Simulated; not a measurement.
## Strain response of HfRu

Computed with DFT PBEsol, scalar-relativistic, plane waves, PAW. (420 eV cutoff, 16×16×16 k-mesh, Gaussian smearing of 0.10 eV, no spin polarisation)

Starting point, cell and atoms relaxed:

```
Hf Ru
1.0
     3.20877    0.00000    0.00000
     0.00000    3.20877    0.00000
     0.00000    0.00000    3.20877
Hf Ru
1 1
Direct
  0.00000 0.00000 0.00000
  0.50000 0.50000 0.50000
```

Deformation: biaxial strain in the a-b plane, with the length and tilt of c and the atoms relaxed, all within the symmetry that the strain leaves. Energies are extrapolated to zero smearing. Stress is positive in compression, on the Cartesian axes of the cell above.

Spin–orbit coupling is left out, which can shift energies with elements as heavy as these.

```csv
strain (%),ΔE (meV/atom),a (Å),b (Å),c (Å),σxx (GPa),σyy (GPa),σzz (GPa)
-3.0,?,3.112,3.112,?,?,?,?
-2.0,18.7,3.145,3.145,3.251,9.29,9.29,0.00
-1.0,4.5,3.177,3.177,3.228,4.53,4.53,0.00
+0.0,0.0,3.209,3.209,3.209,-0.05,-0.05,-0.05
+1.0,4.6,3.241,3.241,3.190,-4.36,-4.36,0.00
+2.0,?,3.273,3.273,?,?,?,?
+3.0,39.5,3.305,3.305,3.157,-12.24,-12.24,-0.01
```

(1) Fill in the row at -3.0 %.

(2) Fill in the row at +2.0 %.

Results:

(1) ΔE 42.7 meV/atom; c 3.277 Å; σxx 14.07 GPa; σyy 14.07 GPa; σzz 0.00 GPa.

(2) ΔE 17.9 meV/atom; c 3.173 Å; σxx -8.42 GPa; σyy -8.42 GPa; σzz 0.00 GPa.

Wall-clock times with 2 atoms in the input, where recorded: PBEsol single point, 7.7 s; PBEsol cell relaxation (6 runs), 83 s to 1.7 min each. They ran on one thread of Arm Neoverse V1. The times give a sense of scale, and aren't a controlled comparison. The hosts were shared with other jobs. The program was a development build.
